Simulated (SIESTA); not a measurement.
CuO (Tenorite):

```
CELL_PARAMETERS angstrom
2.34185 -1.71130 0.00000
2.34185 1.71130 0.00000
-0.85003 0.00000 5.05787
ATOMIC_POSITIONS crystal
Cu 0.50000 0.00000 0.50000
Cu 0.00000 0.50000 0.00000
O 0.41840 0.58160 0.75000
O 0.58160 0.41840 0.25000
```

Base run:

```yaml
Program: SIESTA 5.4.2
Functional: vdW-DF2
Potentials_or_basis: PseudoDojo 0.4 standard (PBE files)
Basis: DZP (energy shift 0.002 Ry)
Grid_cutoff: 800 Ry
Energy_shift: 0.002 Ry
k_mesh: 10 × 10 × 5
Occupations: fermi-dirac, width 0.05 eV
Spin: no spin polarisation
```

Its results: band gap on the k mesh none (metal or under the smearing width); pressure 19.6 GPa; largest force 0.071 eV/Å.

**Question.** After a change of settings the same cell gave: band gap on the k mesh none (metal or under the smearing width); pressure 6.7 GPa; largest force 0.098 eV/Å. Which change was it?
A. functional from vdW-DF2 to BP86
B. functional from vdW-DF2 to SVWN5; potentials or basis from PseudoDojo 0.4 standard (PBE files) to PseudoDojo 0.4 standard (LDA files)
C. functional from vdW-DF2 to revPBE
D. functional from vdW-DF2 to VV10

**Answer.** A.

Caveats: semicore shells carry a single zeta, which can move pressures by several GPa and volumes by a few percent; the potentials were made for another functional, which shifts forces and pressure; the basis of atomic orbitals isn't converged, which shifts pressures, moduli and gaps; the run has no spin polarisation; semilocal functionals often make such compounds metallic where correlation or magnetic order opens a gap, which also shifts bond lengths; so large a pressure means that the cell lies far from this level's equilibrium, or that cutoff or potentials fall short (some runs).

Runs at the PBE level aren't shown here.

Timing: 6 timed runs behind this (inputs of 4 atoms) took 51 to 95 s of wall time each (median 59 s), on one thread of Arm Neoverse V1 or Arm Neoverse V2. Of these: BP86 band structure, 53 s; revPBE band structure, 55 s; SVWN5 band structure, 63 s; VV10 band structure, 73 s; vdW-DF2 band structure, 95 s. Launch command of the longest: `siesta CuO.fdf > CuO.out 2>&1`. This isn't a like-for-like benchmark. The hosts were shared with other jobs, which can slow a run.
